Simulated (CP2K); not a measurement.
Runs of CP2K 2026.2 on HgS. It takes space group P3_221 (No. 154, trigonal). Conventional cell: a = 4.145 Å, b = 4.145 Å, c = 9.496 Å, α = 90.00°, β = 90.00°, γ = 120.00°. Hg (site symmetry 2) has 2 S at 2.37 Å as nearest neighbours. Around S (site symmetry 2) lie 2 Hg at 2.37 Å. Measurements of this composition are mostly on another form, of space group No. 152.

| level | potentials or basis | smearing | EPS_DEFAULT | NGRIDS | points a segment of the path (NPOINTS) | bands added on the path | CUTOFF of the grids | gap on the mesh (eV) | pressure (GPa) | largest force (eV/Å) |
| --- | --- | --- | --- | --- | --- | --- | --- | --- | --- | --- |
| LDA | GTH_POTENTIALS Hg GTH-PADE-q12, S GTH-PADE-q6; TZVP-MOLOPT-PBE-GTH basis | fermi-dirac 0.01 eV | 1.0E-9 | 5 | 10 | 2 | 450 Ry | 1.24 | -0.9 | 0.22 |
| PBE | POTENTIAL_UZH Hg GTH-PBE-q12, S GTH-PBE-q6; TZVP-MOLOPT-PBE-GTH basis | fermi-dirac 0.1 eV | 1.0E-10 | 5 | 8 | 4 | 450 Ry | 1.37 | 5.5 | 0.58 |
| TB-mBJ | POTENTIAL_UZH Hg GTH-PBE-q12, S GTH-PBE-q6; TZVP-MOLOPT-PBE-GTH basis | fermi-dirac 0.05 eV | 1.0E-9 | 4 | 10 | 2 | 675 Ry | 1.67 | - | - |
| PBEsol | POTENTIAL_UZH Hg GTH-PBE-q12, S GTH-PBE-q6; TZVP-MOLOPT-PBE-GTH basis | fermi-dirac 0.05 eV | 1.0E-9 | 4 | 10 | 6 | 450 Ry | 1.30 | (c) | 0.49 |
| r2SCAN | POTENTIAL_UZH Hg GTH-SCAN-q12, S GTH-SCAN-q6; TZVP-MOLOPT-SCAN-GTH basis | fermi-dirac 0.1 eV | 1.0E-9 | 5 | 6 | 4 | 675 Ry | 1.66 | (a) | (b) |

Alike in all rows: task band structure; no spin polarisation; cell as given; k mesh 8 × 8 × 3.

Problem. Estimate the missing entries.

Solution. (a) 2.5; (b) 0.19; (c) 2.2.

Caveats: spin-orbit coupling is left out, which moves the levels of the heavy elements; the basis of atomic orbitals isn't converged, which shifts pressures, moduli and gaps; the potentials were made for another functional, which shifts forces and pressure (some runs); this is a model potential without an energy functional, so only levels have meaning (some runs).

A k mesh can miss the band edges, and the runs leave out spin-orbit coupling on Hg.

Wall time of the runs with 6 atoms in the input: PBE band structure, 35 s; PBEsol band structure, 40 s; LDA band structure, 41 s; r2SCAN band structure, 72 s; TB-mBJ band structure, 90 s. They ran on 3 MPI ranks of Intel Xeon Platinum 8559C (Emerald Rapids). Launch command: `OMP_NUM_THREADS=1 mpirun -n 3 cp2k.psmp -i hgs_bands.inp -o hgs_bands.out`. The times give a sense of scale, and aren't a controlled comparison. The hosts were shared with other jobs.
